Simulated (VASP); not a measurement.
Runs of VASP 6.6.1 on BiO. It takes space group R3m (No. 160, trigonal). The conventional cell has a = 4.000 Å, b = 4.000 Å, c = 9.367 Å, α = 90.00°, β = 90.00°, γ = 120.00°. Around Bi (site symmetry 3m) lie 4 O at 2.41 to 2.44 Å. O (site symmetry 3m) has 4 Bi at 2.41 to 2.44 Å as nearest neighbours. The cell comes from a database or a generator and needn't be the stable form of this composition.

```csv
task,level,potentials or basis,cell,k mesh,cutoff (eV),smearing,ladder,by perturbation theory,mesh quality,gap on the mesh (eV),pressure (GPa),largest force (eV/Å)
single point,PBE,"VASP PAW PBE potentials, release 64 (Bi_d_GW, O_GW)",as given,5 × 5 × 5,500,gaussian 0.02 eV,-,-,coarse,none,0.0,0.02
single point,PBE,"VASP PAW PBE potentials, release 64 (Bi_d_GW, O_GW)",as given,3 × 3 × 3,500,gaussian 0.02 eV,-,-,coarse,none,-0.5,0.04
relaxation of cell and atoms,PBE,"VASP PAW PBE potentials, release 64 (Bi_d, O)",relaxed,8 × 8 × 8,600,fermi-dirac 0.05 eV,gaps,-,not flagged,none,0.0,0.02
single point,PBE,"VASP PAW PBE potentials, release 64 (Bi_d_GW, O_GW)",as given,4 × 4 × 4,500,gaussian 0.02 eV,-,-,coarse,none,(a),0.05
single point,PBEsol,"VASP PAW PBE potentials, release 64 (Bi_d, O)",as given,8 × 8 × 8,520,fermi-dirac 0.05 eV,free,-,not flagged,none,-2.9,0.04
```

Alike in all rows: no spin polarisation.

Problem. Estimate the missing entries.

Solution. (a) 0.2.

Caveats: some runs use coarse meshes; spin-orbit coupling is left out, which moves the levels of the heavy elements; an odd number of electrons without spin polarisation forces a metal; a magnetic or distorted state may lie lower; the cutoff is under 1.25 times the usual one of these potentials, so pressure, stress and relaxed cells hold a basis-set (Pulay) error (some runs); the PAW data sets were made with another functional, which shifts forces and pressure a little (some runs).

A k mesh can miss the band edges, and the runs leave out spin-orbit coupling on Bi.

A gap of «none» marks a metal or a gap under the smearing width.

Not every run made on this cell is shown here.

Wall time of the runs with 2 atoms in the input: PBE single point (3 runs), 10 to 25 s each; PBEsol single point, 46 s; PBE cell relaxation, 51 s. They ran on one MPI rank of various AMD EPYC and Intel Xeon processors. Launch command: `mpirun -np 1 vasp_std > vasp.out`. Each time covers all that its run computed. The hosts were shared with other jobs, which can slow a run.
